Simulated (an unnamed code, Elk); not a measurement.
CuI at several volumes, all electrons

```
CELL_PARAMETERS angstrom
0.00000 3.03150 3.03150
3.03150 0.00000 3.03150
3.03150 3.03150 0.00000
ATOMIC_POSITIONS crystal
Cu 0.75000 0.75000 0.75000
I 0.00000 0.00000 0.00000
```

Atom numbers follow the list: Cu1, I2.

The cell is COD entry 9004456, as deposited and not checked against the literature; nothing was relaxed. It differs from other determinations.

No spin–orbit coupling, which matters for the heavy atoms here.

These are results of DFT, PBE, all-electron APW+lo, Dirac cores, scalar-relativistic bands (Elk 11.2.3 with local patches), not measurements.

The runs use a Γ-centred 9×9×9 k mesh, Fermi–Dirac smearing of 0.0272 eV, R·Kmax = 8 on the mean sphere radius, lmax = 10, no spin polarisation; the unnamed code's LAPW agrees with Elk's plain run of this crystal within 0.15 eV in the gap (where the two part, Elk's levels and gaps are left out).

Sphere radii are held at Cu 2.19, I 2.37 bohr in all runs.

| run | gap on the k mesh (eV) | sphere charge Cu1 (e) | sphere charge I2 (e) |
| --- | --- | --- | --- |
| V/V(cell) = 0.95 | 1.25 | 27.778 | 50.232 |
| V/V(cell) = 1 | 1.11 | 27.741 | 50.209 |
| V/V(cell) = 1.05 | 0.99 | 27.709 | 50.191 |

Wall-clock times with 2 atoms in the input: unnamed code, 27 s, on one thread of Arm Neoverse V2 or Intel Xeon 6975P-C (Granite Rapids), where recorded. The times give a sense of scale. Some hosts were shared, and the unnamed code was a development build.
